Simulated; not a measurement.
# NaTiO2 (R-3m): relaxation of cell and atoms with PBEsol

Aim: the relaxation of cell and atoms of NaTiO2 with PBEsol.

Everything below comes from runs of the program. Logs are shortened: lines on timing, memory, paths and dates and some standing lists are left out, and cuts for length are marked.

## Step 1: Starting point

Symmetry: R-3m, No. 166, trigonal system. Conventional cell: a = 3.013 Å, b = 3.013 Å, c = 16.197 Å, α = 90.00°, β = 90.00°, γ = 120.00°. Ti (site symmetry -3m) is surrounded by 6 O at 2.07 Å. Na (site symmetry -3m) is surrounded by 6 O at 2.35 Å. O (site symmetry 3m) is surrounded by 3 Ti at 2.07 Å and 3 Na at 2.35 Å.

The cell comes from a database or a generator and needn't be the stable form of this composition.

## Step 2: Relaxation of cell and atoms, PBEsol, target pressure 30 GPa, at which the enthalpy is minimised

File input.yaml:

```yaml
crystal:
  lattice:
    - [1.50659145, 0.8698309792, 5.3990454898]
    - [-1.50659145, 0.8698309792, 5.3990454898]
    - [0.0, -1.7396619584, 5.3990454898]
  atoms:
    - { symbol: Ti, position: [0.5, 0.5, 0.5] }
    - { symbol: Na, position: [0.0, 0.0, 0.0] }
    - { symbol: O, position: [0.23619639, 0.23619639, 0.23619639] }
    - { symbol: O, position: [0.76380361, 0.76380361, 0.76380361] }
hamiltonian:
  xc: pbesol
  pseudopotentials: { kind: paw }
kpoints:
  mp_grid: { grid: [10, 10, 10] }
scf:
  occupations: { method: fermi_dirac, width: 0.05 }
output:
  forces: true
  stress: true
  eigenvalues: true
  write_density: true
  write_potential: true
  elf: true
  volumetric_format: npy
relax:
  f_tol: 0.01
  max_steps: 40
  cell: { stress_tol: 0.05, p_target: 30.0 }
```

Potentials or basis: built-in PAW.

Started as:

```bash
dft run input.yaml --threads 2 --pin off --max-ram 5632MiB --backend cpu --events-out ev --progress --plain --runs-dir out
```

Standard output:

```text
Warning: RAYON_NUM_THREADS=2 ignored (pool sized by the plan → 2); use --threads N
basis.fft_grid_basis auto: the FFT boxes are laid along the combinations [[1, -1, 0], [0, 1, 0], [0, -1, 1]] of the cell's own vectors, 3.013, 5.672 and 3.013 Å long. The dense box has 24×40×24 points. Along the cell's own vectors, as sized, it would have 40×40×40, 2.78 times as many. Of the 12 symmetry operations that the crystal satisfies within crystal.symmetry.tolerance (time reversal apart; of a slab, those that keep its plane) the dense box along the cell's own vectors carries 12, and the one as laid loses 8 of those. basis.fft_grid_basis: typed keeps the cell's own vectors: state it where this run's energies or levels are differenced outside the engine with another run's, or held beside a run that keeps those vectors. Those combinations have planes normal to reciprocal vector 3, as the cell's own vectors have. Each planar average written beside output.write_density, output.write_potential has a row for each plane of the box: 24. The volumetric files lie along those combinations, not along the cell's own vectors: a cube or XSF file states them, and fields.json those of NumPy files.
Engine: dft, x86_64-unknown-linux-gnu
Pseudopotentials: kind: paw
Pseudopotential: Ti, paw, valence charge 12, recommended cutoff 420 eV (normal), Ti.paw
Pseudopotential: Na, paw, valence charge 9, recommended cutoff 420 eV (normal), Na.paw
Pseudopotential: O, paw, valence charge 6, recommended cutoff 420 eV (normal), O.paw
Functional definition: PBEsol
  exchange = pbesol_x
  correlation = pbesol_c
Crystal: 4 atoms, lattice volume = 42.452 Å³
Basis set: ecut = 420 eV, 799 PW (Γ), FFT grids on a1−a2, a2, −a2+a3, exchange–correlation on 48×80×48 points (8 copies of the dense FFT grid, shifted against one another)
Bands: 21, of which v1, the nominal top of the filled ones, is band 17 counted from 1 (16 counted from 0)
Symmetry: 12 space group operations
Space group: R-3m (ITA 166), of the structure as read, at distance tolerance 3.5e-5 Å
k-points: 116 of 1000
Non-local potential: Ti, projectors of the file, l = 0: 3, l = 1: 2, l = 2: 3, l = 3: 1
Non-local potential: Na, projectors of the file, l = 0: 3, l = 1: 2, l = 2: 1
Non-local potential: O, projectors of the file, l = 0: 2, l = 1: 2, l = 2: 1
PAW form: soft (Blöchl's): semilocal exchange-correlation on the pseudo side does not see the compensation charge
PAW frozen core: Ti, regenerated for the run's functional, and the local potential with it (the file was generated under x = pbe(κ = 0.804, μ = 0.2195149727645171), c = pbe(β = 0.06672455060314922))
PAW frozen core: Na, regenerated for the run's functional, and the local potential with it (the file was generated under x = pbe(κ = 0.804, μ = 0.2195149727645171), c = pbe(β = 0.06672455060314922))
PAW frozen core: O, regenerated for the run's functional, and the local potential with it (the file was generated under x = pbe(κ = 0.804, μ = 0.2195149727645171), c = pbe(β = 0.06672455060314922))
PAW one-centre angular grid: Ti, 590 points (default); XC on 64 Gauss nodes
PAW one-centre angular grid: Na, 110 points (default); XC on 64 Gauss nodes
PAW one-centre angular grid: O, 110 points (default); XC on 64 Gauss nodes
Initial density: superposition of atomic densities (neutral atoms: chi_scale 0, normalization atom), corrected by the library's trained network
Initial wavefunctions: pseudopotential atomic-orbital guess
Functional: x = pbesol(κ = 0.804, μ = 0.12345679012345678), c = pbesol(β = 0.046)
SCF iter   1: F=—  HF=-5076.456766 eV  |F-HF|=—  |Δ(HF+E_count)|=         —  Δρ=1.68e-2  dr2=9.68e-2  ethr=1.77e-3  ⟨swp⟩=5.4  Hψ=9702  notcnv=0
preconditioner: auto → LDOS  [metal: Δε(μ)=0.009 eV  Ē_g=14.508 eV  σ=0.050 eV  W_gap=0.04  n_scr=16 (ndim 8)  ℏωp=27.3 eV  f_vac=0.034  D(μ)=2.32/eV (n_scr^D=28)  β→1.0]
SCF iter   2: F=—  HF=-5076.443916 eV  |F-HF|=—  |Δ(HF+E_count)|=   1.29e-2  Δρ=1.29e-2  dr2=4.32e-2  ethr=2.93e-4  ⟨swp⟩=2.0  Hψ=4872  notcnv=0
SCF iter   3: F=—  HF=-5076.431340 eV  |F-HF|=—  |Δ(HF+E_count)|=   1.26e-2  Δρ=8.44e-4  dr2=3.06e-4  ethr=1.31e-4  ⟨swp⟩=2.0  Hψ=3944  notcnv=0
SCF iter   4: F=—  HF=-5076.431310 eV  |F-HF|=—  |Δ(HF+E_count)|=   2.94e-5  Δρ=1.69e-4  dr2=7.30e-6  ethr=9.26e-7  ⟨swp⟩=2.0  Hψ=3274  notcnv=0
SCF iter   5: F=—  HF=-5076.431299 eV  |F-HF|=—  |Δ(HF+E_count)|=   1.13e-5  Δρ=2.89e-5  dr2=1.57e-7  ethr=2.21e-8  ⟨swp⟩=2.0  Hψ=3981  notcnv=0
SCF iter   6: F=-5076.431299 eV  HF=-5076.431299 eV  |F-HF|=3.27e-9  |Δ(HF+E_count)|=   2.79e-7  Δρ=6.57e-6  dr2=8.81e-9  ethr=3.03e-10  ⟨swp⟩=7.9  Hψ=14210  notcnv=0
SCF 1 converged in 6 iterations: F = -5076.431299 eV  dr2 = 8.81e-9
relax step   1: F+E_penalty+E_count = -5076.43129940 eV  Δ(F+E_penalty+E_count) = +0.000e0 eV  max|allowed force component| = 3.134e-2 eV/Å  Δτ_max = 0.0000 Å  P = -3.879 GPa  Ω = 42.452 Å³  (6 SCF iters, dr2 threshold 1.00e-7 eV, accepted)
Crystal: 4 atoms, lattice volume = 37.467 Å³
Basis set: ecut = 420 eV, 737 PW (Γ), FFT grids on a1−a2, a2, −a2+a3, exchange–correlation on 48×80×48 points (8 copies of the dense FFT grid, shifted against one another)
Initial density: handed on by an earlier stage of this run
Initial wavefunctions: those handed on with the density
iter 1 solved again at ethr=8.69e-5 eV; its pass at ethr=3.10e-3 eV (dr2=2.87e-2 eV) is discarded
[... 97 lines left out ...]
SCF iter   2: F=—  HF=-5075.981340 eV  |F-HF|=—  |Δ(HF+E_count)|=   2.13e-5  Δρ=1.05e-5  dr2=5.29e-9  ethr=8.44e-11  ⟨swp⟩=2.0  Hψ=3809  notcnv=0
SCF iter   3: F=—  HF=-5075.981340 eV  |F-HF|=—  |Δ(HF+E_count)|=   6.85e-9  Δρ=2.48e-6  dr2=5.43e-10  ethr=1.60e-11  ⟨swp⟩=2.4  Hψ=3274  notcnv=0
SCF iter   4: F=—  HF=-5075.981340 eV  |F-HF|=—  |Δ(HF+E_count)|=  3.50e-10  Δρ=2.89e-7  dr2=8.95e-11  ethr=1.65e-12  ⟨swp⟩=2.1  Hψ=3104  notcnv=0
iter 5 did not close the SCF: its close was put off for the readings that it lacked (scf_convergence_deferred on its scf_iter line)
SCF iter   5: F=-5075.981340 eV  HF=-5075.981340 eV  |F-HF|=1.82e-11  |Δ(HF+E_count)|=  2.00e-11  Δρ=1.73e-7  dr2=2.45e-11  ethr=1.00e-12  ⟨swp⟩=1.0  Hψ=2436  notcnv=0
iter 6 did not close the SCF: its close was put off for the readings that it lacked (scf_convergence_deferred on its scf_iter line)
SCF iter   6: F=-5075.981340 eV  HF=-5075.981340 eV  |F-HF|=1.82e-12  |Δ(HF+E_count)|=  9.09e-12  Δρ=6.18e-8  dr2=2.27e-12  ethr=1.00e-12  ⟨swp⟩=1.0  Hψ=2436  notcnv=0
iter 7 did not close the SCF: its close was put off for the readings that it lacked (scf_convergence_deferred on its scf_iter line)
SCF iter   7: F=-5075.981340 eV  HF=-5075.981340 eV  |F-HF|=0.00e0  |Δ(HF+E_count)|=    0.00e0  Δρ=1.95e-8  dr2=2.74e-13  ethr=1.00e-12  ⟨swp⟩=1.0  Hψ=2436  notcnv=0
iter 8 did not close the SCF: its close was put off for the readings that it lacked (scf_convergence_deferred on its scf_iter line)
SCF iter   8: F=-5075.981340 eV  HF=-5075.981340 eV  |F-HF|=1.82e-12  |Δ(HF+E_count)|=  9.09e-13  Δρ=6.25e-9  dr2=7.15e-15  ethr=1.00e-12  ⟨swp⟩=1.0  Hψ=2436  notcnv=0
SCF iter   9: F=-5075.981340 eV  HF=-5075.981340 eV  |F-HF|=0.00e0  |Δ(HF+E_count)|=  9.09e-13  Δρ=9.11e-10  dr2=1.74e-16  ethr=1.00e-12  ⟨swp⟩=2.4  Hψ=7238  notcnv=0
SCF 9 converged in 9 iterations: F = -5075.981340 eV  dr2 = 1.74e-16
relax step   9: F+E_penalty+E_count = -5075.98133964 eV  Δ(F+E_penalty+E_count) = +3.607e-4 eV  max|allowed force component| = 2.465e-3 eV/Å  Δτ_max = 0.0000 Å  P = +29.981 GPa  Ω = 35.362 Å³  stress off target by 2.48e-2 GPa  SCF on the basis re-selected at this cell (its energy is not comparable with the rows above)  (9 SCF iters)
basis re-selected at this cell: Δ(F+E_penalty+E_count) = +3.607e-4 eV, ΔP = -0.013 GPa vs the last step (what re-selecting the basis moved, of the pressure what is left beyond the Pulay correction that the steps carried, after the strain that the cell walked since its last selection, with what the two solves' SCF thresholds leave and, on support functions, any second-order correction that the steps lacked; it is no measure of the basis error at this ecutwfc). This SCF's stress stands 2.48e-2 GPa from its target on what of the cell is left free (relax.cell.stress_tol is 5.00e-2 GPa) and its largest allowed force component is 2.47e-3 eV/Å (relax.f_tol is 1.00e-2 eV/Å): within both
SCF converged after 9 iterations
Free energy (F): -5075.981340 eV
Harris-Foulkes:  -5075.981340 eV  (|F-HF|=0.00e0)
Internal energy: -5075.969089 eV  (E = F + TS)
E sigma→0 (E₀):  -5075.975214 eV
Entropy (-TS):   -0.012250 eV (-3.063 meV/atom)
Fermi energy:    14.303304 eV
--- Per-component energies (eV) ---
  E_band       = -249.187675
  E_kinetic    = 757.646273
  E_local      = -2221.274778  (includes V_loc(G=0)·N_el)
  E_nonlocal   = 221.471659
  E_hartree    = 819.718644
  E_xc         = -286.655691
  E_vxc        = -366.098935  (∫ρ·V_xc dr)
  E_paw        = -1580.937871  (= ΣΔE_a)
  E_vpaw       = -280.374173  (= ΣTr[D̂ρ^β])
  E_aug_tail   = 0.004992  (compensation charges beyond the density's cutoff)
  E_ewald      = -2786.206970
  E_core_change = 0.264654  (= ΣΔE_core)
  E_smearing   = -0.012250  (= −TS)
  E_closure    = 0.000000  (closes the sum)
  Σ components = -5075.981340   (vs F -5075.981340, Δ=0.00e0)
--- Forces (eV/Å), atoms counted from 1 ---
  atom   1  Ti     0.00000000     0.00000000    -0.00000000
  atom   2  Na     0.00000000     0.00000000    -0.00000000
  atom   3  O      0.00000000     0.00000000    -0.00246519
  atom   4  O     -0.00000000    -0.00000000     0.00246519
  max |Σ_I F_I| component: 9.25e-18 eV/Å
--- Stress (GPa, compression-positive) ---
       29.975182       0.000000      -0.000000
        0.000000      29.975182       0.000000
       -0.000000       0.000000      29.991404
  P = ⅓ Tr σ = 29.9806 GPa (299.806 kbar)
--- Band table (eV; the first three rows and the last of 116) ---
  k-point 0: bands = ["-43.5119", "-37.4962", "-20.0470", "-19.5631", "-19.5631", "-9.8843", "-9.4293", "-9.4293", "-6.8368", "-4.9843", "5.7775", "8.1938", "8.1938", "9.8747", "10.5511", "10.5511", "14.7084", "14.7084", "14.9631", "17.8123", "17.8123"]
  k-point 1: bands = ["-43.4981", "-37.4909", "-20.0209", "-19.6615", "-19.5817", "-9.8621", "-9.4964", "-9.4385", "-6.6582", "-5.0522", "5.9927", "7.9267", "8.2536", "9.9512", "10.0041", "10.3682", "14.6174", "14.9253", "15.0782", "17.6487", "17.8495"]
  k-point 2: bands = ["-43.4615", "-37.4770", "-19.9588", "-19.9050", "-19.6299", "-9.8015", "-9.6539", "-9.4626", "-6.2267", "-5.2060", "6.5084", "7.5454", "8.3692", "8.6773", "9.9927", "10.0073", "14.2947", "15.4133", "15.4766", "17.5141", "17.9731"]
  k-point 115: bands = ["-43.5119", "-37.4966", "-20.0428", "-19.5632", "-19.5632", "-9.9987", "-9.4294", "-9.4294", "-6.2175", "-5.5608", "6.7998", "8.2617", "8.2617", "8.3247", "10.4253", "10.4253", "14.7296", "14.7296", "15.2383", "17.8981", "17.8981"]
--- Relaxed structure (7 steps of the walk, 7 accepted, 2 SCFs on fresh bases) ---
  F+E_penalty+E_count = -5075.98133964 eV   max|allowed force component| = 2.465e-3 eV/Å   (the final SCF, on the basis selected at the relaxed cell)
  cell:  # Å, volume = 35.3622 Å³
    - [1.407677695529222, 0.8127230964460284, 5.151595436455056]
    - [-1.407677695529222, 0.8127230964460284, 5.151595436455056]
    - [-4.236236173024471e-33, -1.6254461928920567, 5.151595436455056]
  atoms:
    - { symbol: Ti, position: [0.5000000000000001, 0.5000000000000001, 0.5000000000000001] }
    - { symbol: Na, position: [1.6065094091669153e-19, 1.6065094091669726e-19, 1.6065094091669353e-19] }
    - { symbol: O, position: [0.24102742238741964, 0.24102742238741964, 0.24102742238741964] }
    - { symbol: O, position: [0.7589725776125804, 0.7589725776125804, 0.7589725776125804] }
```

Run time: 65 s. Hardware: 2 threads of AMD EPYC, shared host; peak memory 0.51 GiB.

What came out:

```yaml
Free_energy: -5075.9813 eV
Relaxed_volume: 8.84 Å³/atom
Relaxed_cell: a = 5.402 Å, b = 5.402 Å, c = 5.402 Å, α = 30.21°, β = 30.21°, γ = 30.21°
Space_group_after_relaxing_to_0.05_Å: R-3m (No. 166)
Energy_change_on_relaxing_the_enthalpy_is_what_falls: +112.5 meV/atom
Ionic_steps: 9
Pressure_after_relaxing: 30.0 GPa
Band_gap_on_the_k_mesh: none (metal or under the smearing width)
```

Forces on the atoms (eV/Å):
```
Ti   0.000  0.000  0.000
Na   0.000  0.000  0.000
O    0.000  0.000 -0.002
O    0.000  0.000  0.002
```

Step by step:
| step | energy change (eV) | largest force (eV/Å) | volume (Å³) |
| --- | --- | --- | --- |
| 1 | 0.0000 | 0.0313 | 42.45 |
| 2 | 0.1398 | 0.1919 | 37.47 |
| 3 | 0.5284 | 0.0478 | 34.91 |
| 4 | 0.4143 | 0.0102 | 35.49 |
| 5 | 0.4230 | 0.0076 | 35.45 |
| 6 | 0.4225 | 0.0007 | 35.45 |
| 7 | 0.4339 | 0.0016 | 35.45 |
| 8 | 0.4496 | 0.0025 | 35.36 |
| 9 | 0.4500 | 0.0025 | 35.36 |

Final structure:
```xyz
4
Lattice="1.4077 0.8127 5.1516 -1.4077 0.8127 5.1516 0.0000 -1.6254 5.1516" Properties=species:S:1:pos:R:3 pbc="T T T"
Ti    0.0000    0.0000    7.7274
Na    0.0000    0.0000    0.0000
O     0.0000    0.0000    3.7250
O     0.0000    0.0000   11.7298
```

Caveat: the volume moved by over 15 %; the plane-wave basis is chosen anew once the cell has moved, so the energies of steps on either side of that aren't comparable; the pressure holds a Pulay correction of +0.7 GPa for the finite cutoff; an odd number of electrons without spin polarisation forces a metal; a magnetic or distorted state may lie lower; semilocal functionals often make such compounds metallic where correlation or magnetic order opens a gap, which also shifts bond lengths; the PAW data sets come from PBE, with cores solved anew for the run's functional, which leaves a small shift of forces and pressure.
